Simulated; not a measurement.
Set up this calculation, as the native input.

```
Task                : single point
Functional          : PBEsol
Potentials or basis : built-in PAW
Cutoff              : 420 eV (not typed: the program's choice for these potentials)
k mesh              : 5 × 5 × 5
Occupations         : fermi-dirac, width 0.05 eV
Spin                : collinear spin, ferromagnetic start
Starting moments    : [3.0, 0.0, 0.0, 0.0, 0.0] μB
Fixed moment        : 3 μB
```

Crystal: KMnF3.

```xyz
5
Lattice="4.1893 0.0000 0.0000 0.0000 4.1893 0.0000 0.0000 0.0000 4.1893" Properties=species:S:1:pos:R:3 pbc="T T T"
Mn    0.0000    0.0000    0.0000
K     2.0947    2.0947    2.0947
F     0.0000    0.0000    2.0947
F     0.0000    2.0947    0.0000
F     2.0947    0.0000    0.0000
```

These files were run (other wordings do the same):

input.yaml

```yaml
crystal:
  lattice:
    - [4.1893, 0.0, 0.0]
    - [0.0, 4.1893, 0.0]
    - [0.0, 0.0, 4.1893]
  atoms:
    - { symbol: Mn, position: [0.0, 0.0, 0.0], spin: 3.0 }
    - { symbol: K, position: [0.5, 0.5, 0.5] }
    - { symbol: F, position: [0.0, 0.0, 0.5] }
    - { symbol: F, position: [0.0, 0.5, 0.0] }
    - { symbol: F, position: [0.5, 0.0, 0.0] }
hamiltonian:
  xc: pbesol
  pseudopotentials: { kind: paw }
magnetization:
  spin_polarized: true
  initial_magnetization: 3.0
  spin_locking: { lock_magnetization: hard }
kpoints:
  mp_grid: { grid: [5, 5, 5] }
scf:
  occupations: { method: fermi_dirac, width: 0.05 }
  lower_state_search: "off"
output:
  forces: true
  stress: true
  eigenvalues: true
```

Potentials or basis: built-in PAW.

Command:

```sh
$ dft run input.yaml --threads 2 --pin off --max-ram 5632MiB --backend cpu --events-out ev --progress --plain --runs-dir out
```

Results of the run:

- Pressure: -7.9 GPa
- Net moment: 3.00 μB per cell
- Absolute moment: 3.06 μB per cell
- Site moments: Mn +2.58; K -0.00; F +0.02 μB

Caveat: the pressure holds a Pulay correction of +0.5 GPa for the finite cutoff; the total moment is fixed, so each spin has its own Fermi level; a cell with one magnetic atom can't hold antiferromagnetic order, which such compounds often take; the PAW data sets come from PBE, with cores solved anew for the run's functional, which leaves a small shift of forces and pressure; the thresholds are loose for stress.

Run time: 2.1 s on 2 threads of Arm Neoverse V2, on a shared host, peak memory 0.3 GiB.
